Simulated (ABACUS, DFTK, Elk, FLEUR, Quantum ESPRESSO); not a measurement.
Equation of state of RuSi under PBEsol

```yaml
crystal:
  lattice:
    - [2.91612, 0.00000, 0.00000]
    - [0.00000, 2.91612, 0.00000]
    - [0.00000, 0.00000, 2.91612]
  atoms:
    - { symbol: Ru, position: [0.00000, 0.00000, 0.00000] }
    - { symbol: Si, position: [0.50000, 0.50000, 0.50000] }
```

The cell comes from a database or a generator and needn't be the stable form of this composition.

The cell was scaled at fixed shape and fractions and run with Quantum ESPRESSO, GBRV 1.5 PBEsol, cutoff 612 eV; PBEsol, k mesh 9 × 9 × 9 on the cell of 2 atoms, fermi-dirac occupations of 0.05 eV, no spin polarisation, no spin-orbit coupling. Energies are those that the program minimises, any entropy of the smearing included. For a metal such a mesh isn't converged to the digits shown.

```tsv
V (Å³/atom)	energy over the lowest row (meV/atom)
11.6551	34.43
11.9031	12.89
12.1511	?
12.3990	0.00
12.6470	6.68
12.8950	20.94
13.1430	41.94
```

**Question.** Fit the third-order Birch-Murnaghan form, give V0, B0 and B′, and predict the energy left open.

**Answer.** With y = (V0/V)^(2/3), E = E0 + (9 V0 B0/16) [(y - 1)³ B′ + (y - 1)² (6 - 4y)]. Least squares through the rows shown give V0 = 12.3232 Å³/atom, E0 = -0.39 meV, B0 = 279.0 GPa (1 eV/Å³ = 160.218 GPa) and B′ = 4.34, with a largest miss of 0.02 meV. At V = 12.1511 the form with these constants gives 1.76 meV; the run gave 1.75 meV an atom. Other set-ups at this level, from all their volumes (Å³/atom, GPa): ABACUS, PseudoDojo NC SR 0.4.1 PBEsol standard, plane waves: V0 12.344, B0 278.3; DFTK, PseudoDojo SR PBEsol 0.4.1 standard (PBEsol): V0 12.343, B0 278.3; Elk, all-electron APW+lo, large basis: V0 12.340, B0 278.6; FLEUR, all-electron, FLAPW: V0 12.336, B0 278.6.

The fit describes a stiff compound whose resistance to compression grows as the volume falls, and the withheld energy is recovered almost exactly, so the curve is smooth enough for interpolation. The stiffness probably comes from Ru 4d-Si 3p hybridisation together with the cohesion of a partly filled 4d shell: bonding states are well occupied, while compression raises the kinetic energy and the overlap repulsion. In this CsCl-type arrangement both atoms sit on sites fixed by symmetry, so uniform scaling leaves out no internal relaxation, and B0 isn't inflated by frozen coordinates.

The other set-ups all give a slightly larger V0 and a slightly lower B0, the usual pairing of a longer bond with a softer lattice. Since the all-electron results lie closer to the PseudoDojo ones than to the GBRV value, the small offset probably reflects the GBRV potentials rather than the functional. Resistance to uniform compression says nothing about resistance to shear, so neither hardness nor mechanical stability follows from this curve.

Wall times with 2 atoms in the input: PBEsol equation of state in Quantum ESPRESSO, 32 s on 2 MPI ranks. The hosts were shared with other jobs, which can slow a run. Quantum ESPRESSO was version 7.5.
